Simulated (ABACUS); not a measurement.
## CdAu: single point with PBE

The system is CdAu.

```
CELL_PARAMETERS angstrom
3.32000 0.00000 0.00000
0.00000 3.32000 0.00000
0.00000 0.00000 3.32000
ATOMIC_POSITIONS crystal
Au 0.00000 0.00000 0.00000
Cd 0.50000 0.50000 0.50000
```

| Item | Value |
| --- | --- |
| Program | ABACUS 3.10.1 |
| Task | single point |
| Functional | PBE |
| Potentials or basis | PseudoDojo NC SR 0.4.1 PBE standard |
| Cutoff | 1401 eV |
| Density cutoff | 5606 eV |
| Basis | plane waves |
| k mesh | 8 × 8 × 8 |
| Occupations | fermi-dirac, width 0.05 eV |
| Spin | no spin polarisation |

```yaml
Band_gap_on_the_k_mesh: none (metal or under the smearing width)
```

Levels at points of the mesh, in eV from the Fermi level:
```csv
k point,band 16,band 17,band 18,band 19,band 20,band 21,band 22
"(0.00, 0.00, 0.00)",-4.96,-3.63,-3.63,-3.63,4.85,4.85,4.85
"(0.50, 0.00, 0.00)",-4.82,-4.62,-4.62,-3.87,-2.61,10.65,10.65
"(0.50, 0.50, 0.00)",-3.81,-3.81,-3.23,-1.64,-1.64,0.49,2.52
"(0.50, 0.50, 0.50)",-5.76,-3.20,-3.20,1.99,2.33,3.98,3.98
```

It took 7.2 s on 4 MPI ranks on AMD EPYC 9R45 96-Core Processor (Zen 5), with other jobs on the host, peak memory 0.48 GiB a rank.

 The run has no spin-orbit coupling, so splittings on Au are missing.
